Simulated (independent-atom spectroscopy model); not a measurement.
# Ga₃PO₇: ion backscattering

Material: Ga₃PO₇, density 4.843 g/cm³ (from a cell in the Crystallography Open Database). Calculated for a thin film: kinematic factor at the mean atomic weight, Rutherford cross section in the laboratory frame with L'Ecuyer screening, area = atoms × cross section. Energy loss, isotope splitting and nuclear resonances are left out, resolution is ideal, and atoms about as light as the ion give no peak.

Conditions: 0.2 MeV ¹H ions, scattering angle 170°.

```
energy (keV)  assignment  relative intensity  kinematic factor  cross section (b/sr)
       155.7           O                15.7            0.7786                  2.08
       175.8           P                 7.9            0.8789                  7.32
       188.9          Ga               100.0            0.9443                  30.8
```

Question: How do the shares of the listed intensity compare with the atomic fractions?

Answer: Ga: 80.9 % of the intensity, 27.3 % of the atoms; O: 12.7 % of the intensity, 63.6 % of the atoms; P: 6.4 % of the intensity, 9.1 % of the atoms. The Rutherford cross section grows roughly as Z².
